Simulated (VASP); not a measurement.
# From VASP inputs to the unnamed code: TlBr (database structure)

INCAR

```
SIGMA = 0.01
PREC = Accurate
NELM = 120
NBANDS = 17
LREAL = .FALSE.
LWAVE = .FALSE.
ALGO = Normal
ISMEAR = 0
EDIFF = 1E-7
METAGGA = R2SCAN
ENCUT = 520
LCHARG = .FALSE.
ISIF = 2
LASPH = .TRUE.
IBRION = -1
NSW = 0
```

KPOINTS

```
KPOINTS created by Atomic Simulation Environment
0
Gamma
6 6 6
0 0 0
```

KPOINTS_OPT

```
special points
7
Reciprocal
0.0000000000 0.0000000000 0.0000000000 1
0.5000000000 0.0000000000 0.5000000000 1
0.6250000000 0.2500000000 0.6250000000 1
0.3750000000 0.3750000000 0.7500000000 1
0.5000000000 0.5000000000 0.5000000000 1
0.5000000000 0.2500000000 0.7500000000 1
0.0000000000 0.0000000000 0.5000000000 1
```

POSCAR

```
Tl Br
 1.0000000000000000
    -0.0000000000000000    3.3016900214661993    3.3016900214661993
     3.3016900214661993   -0.0000000000000000    3.3016900214661993
     3.3016900214661993    3.3016900214661993   -0.0000000000000000
 Tl  Br
   1   1
Cartesian
  0.0000000000000000 -0.0000000000000000  0.0000000000000000
  3.3016900214661993  3.3016900214661993  3.3016900214661993
```

VASP ran with the recommended PBE PAW datasets (20 valence electrons in the cell).

Question: Write an unnamed-code input for this cell and level of theory.

Answer: 

```yaml
crystal:
  lattice:
    - [0.0, 3.3016900215, 3.3016900215]
    - [3.3016900215, 0.0, 3.3016900215]
    - [3.3016900215, 3.3016900215, 0.0]
  atoms:
    - { symbol: Tl, position: [0.0, 0.0, 0.0] }
    - { symbol: Br, position: [0.5, 0.5, 0.5] }
kpoints:
  mp_grid: { grid: [6, 6, 6] }
  band_path:
    path:
      - [0.0, 0.0, 0.0]
      - [0.5, 0.0, 0.5]
      - [0.625, 0.25, 0.625]
      - [0.375, 0.375, 0.75]
      - [0.5, 0.5, 0.5]
      - [0.5, 0.25, 0.75]
      - [0.0, 0.0, 0.5]
    npoints: 1
hamiltonian:
  xc: r2scan
scf:
  occupations: { method: fixed }
  n_extra_bands: 4
output:
  forces: true
  stress: true
  eigenvalues: true
  write_density: true
  write_potential: true
  elf: true
  volumetric_format: npy
```

Other inputs would serve too.

```json
{"": "gap between bands v and c", "VASP": "2.38 eV", "unnamed code": "2.37 eV"}
{"": "least direct gap", "VASP": "2.38 eV", "unnamed code": "2.37 eV"}
{"": "pressure", "VASP": "0.8 GPa", "unnamed code": "0.8 GPa"}
```

The two codes use different PAW datasets and cutoffs. VASP's cell holds 20 valence electrons and the unnamed code's 20. The unnamed code's stress includes a Pulay correction; VASP's doesn't.

The r2SCAN single point behind this (2 atoms in its input) needed 57 s of wall time on one MPI rank of Intel Xeon Platinum 8488C. The command was `mpirun -np 1 vasp_std`. The host was shared, so the time is rough.
